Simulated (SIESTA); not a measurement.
Crystal: BeSe.

```xyz
2
Lattice="0.0000 2.5350 2.5350 2.5350 0.0000 2.5350 2.5350 2.5350 0.0000" Properties=species:S:1:pos:R:3 pbc="T T T"
Se    3.8025    3.8025    3.8025
Be    0.0000    0.0000    0.0000
```

* Program: SIESTA 5.4.2
* Task: relaxation of cell and atoms
* Functional: PBE
* Potentials or basis: PseudoDojo 0.4 standard (PBE files)
* Basis: DZP (energy shift 0.003 Ry; two zetas on semicore shells)
* Grid cutoff: 1200 Ry
* Energy shift: 0.003 Ry
* k mesh: 7 × 7 × 7
* Occupations: fermi-dirac, width 0.05 eV
* Spin: no spin polarisation

At the start: pressure 4.5 GPa; volume 16.29 Å³/atom.

How do energy, volume and symmetry change on relaxing?

Over 13 steps the energy falls by 25.8 meV/atom and the volume is 17.44 Å³/atom (+7.0 %); space group F-43m (No. 216, to 0.05 Å).

The path:
```
step  energy change (eV)  largest force (eV/Å)  pressure (GPa)  volume (Å³)
   1              0.0000                0.0000            4.51        32.58
   2             -0.0021                0.0000            4.34        32.65
   3             -0.0504                0.0026            1.49        34.63
   4             -0.0514                0.0021           -0.65        35.00
   5             -0.0391                0.0003            4.16        34.02
   6             -0.0455                0.0003           -2.84        35.50
   7             -0.0477                0.0004            2.64        34.42
   8             -0.0511                0.0008           -0.91        35.04
   9             -0.0480                0.0002            2.54        34.44
  10             -0.0515                0.0004           -0.48        34.97
  11             -0.0516                0.0002            0.07        34.87
  12             -0.0516                0.0002           -0.12        34.90
  13             -0.0516                0.0001            0.05        34.87
```

Final structure:
```cif
data_structure
_symmetry_space_group_name_H-M 'P 1'
_symmetry_Int_Tables_number 1
_cell_length_a 3.6673
_cell_length_b 3.6673
_cell_length_c 3.6673
_cell_angle_alpha 59.997
_cell_angle_beta 59.997
_cell_angle_gamma 59.997
_cell_volume 34.87
loop_
_atom_site_label
_atom_site_type_symbol
_atom_site_fract_x
_atom_site_fract_y
_atom_site_fract_z
_atom_site_occupancy
Se1 Se 0.75001 0.75001 0.75001 1
Be1 Be 0.00000 0.00000 0.00000 1
```

Caveat: short orbitals over semicore shells can move pressures by several GPa; the basis of atomic orbitals isn't converged, which shifts pressures, moduli and gaps.

The PBE cell relaxation behind this (2 atoms in its input) took 9.4 min of wall time on one thread of Intel Xeon Platinum 8375C (Ice Lake). Launch command: `siesta BeSe.fdf > BeSe.out 2>&1`. The host was shared, so the time is rough.
